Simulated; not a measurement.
**Cr on a Zr site in ZrO2**

Level of theory: DFT PBE, scalar-relativistic, plane waves, PAW. (420 eV cutoff, 2×2×2 k-mesh, shifted by half a step, Gaussian smearing of 0.01 eV, collinear spin)

Host crystal, relaxed:

```
Zr O
1.0
    -2.01560    2.01560    5.38020
     2.01560   -2.01560    5.38020
     2.01560    2.01560   -5.38020
Zr O
2 4
Direct
  0.00000 0.00000 0.00000
  0.75000 0.25000 0.50000
  0.79882 0.79882 0.00000
  0.20118 0.20118 0.00000
  0.95118 0.45118 0.50000
  0.54882 0.04882 0.50000
```

Supercell of 30 atoms, rows in host cell vectors: 0 -1 -2; 1 -1 1; -2 0 -1. Atoms relax at the host's cell, keeping the symmetry that the supercell leaves at the site. The cell is small, so energies carry finite-size errors of tenths of an eV. The host's Kohn–Sham gap is 3.90 eV.

Defect: Cr on a Zr site at (0.000, 0.000, 0.000) of the host cell, charge +1.

Give the relaxed supercell.

```xyz
30
Lattice="-6.0468 -2.0156 5.3802 -2.0156 6.0468 -5.3802 2.0156 -6.0468 -5.3802" Properties=species:S:1:pos:R:3 pbc="T T T"
Cr   -2.0156   -2.0156   -5.3802
Zr    0.0459   -0.0141    0.0312
Zr   -2.0297    1.9697   -5.4114
Zr   -4.0771   -4.0171    0.0312
Zr   -4.0171    0.0459   -0.0312
Zr   -3.9853   -1.9841    2.6960
Zr   -1.9841   -0.0459   -2.6960
Zr   -2.0471   -3.9853   -2.6960
Zr   -0.0459   -2.0471   -8.0644
Zr   -6.0468    0.0000   -2.6901
O    -4.0312    4.0312   -1.9950
O     0.0846   -0.0112   -2.1129
O    -0.0279   -3.9877   -2.1814
O    -4.1158   -4.0200   -2.1129
O    -4.0033   -0.0434   -2.1814
O    -6.0033    2.0435   -3.1988
O    -2.0156   -2.0156   -3.3852
O    -2.0044   -5.9622   -3.2673
O    -2.0268    1.9310   -3.2673
O    -6.0902   -2.0435   -3.1988
O    -3.8660   -2.0029   -5.7690
O    -1.9782   -0.0136   -0.5489
O    -2.0530   -4.0176   -0.5489
O    -0.1652   -2.0283   -5.7690
O    -6.0468    0.0000   -0.5334
O    -4.0176   -1.9782    0.5489
O    -2.0029   -0.1652   -4.9914
O    -2.0283   -3.8660   -4.9914
O    -2.0292    3.9938   -4.8313
O    -4.0312   -6.0468    0.5334
```
Around the defect: 4 O at 1.89 Å, 2 O at 2.00 Å. The run ended with a moment of 1.00 μB, which may not be the ground spin state.

This form isn't the usual stable structure of the compound.

Wall times with 30 atoms in the input, where recorded: PBE single point, 11 s on 4 threads of Arm Neoverse N1; PBE relaxation (3 runs), 2.9 to 3 min each on 4 threads of Arm Neoverse V1. Launch command of the longest: `dft run input.yaml --threads 4 --pin off --max-ram 10240MiB --backend cpu --events-out ev --progress --plain --runs-dir out`. The times give a sense of scale, and aren't a controlled comparison. The machines were shared, so the times are rough. The program was a development build.
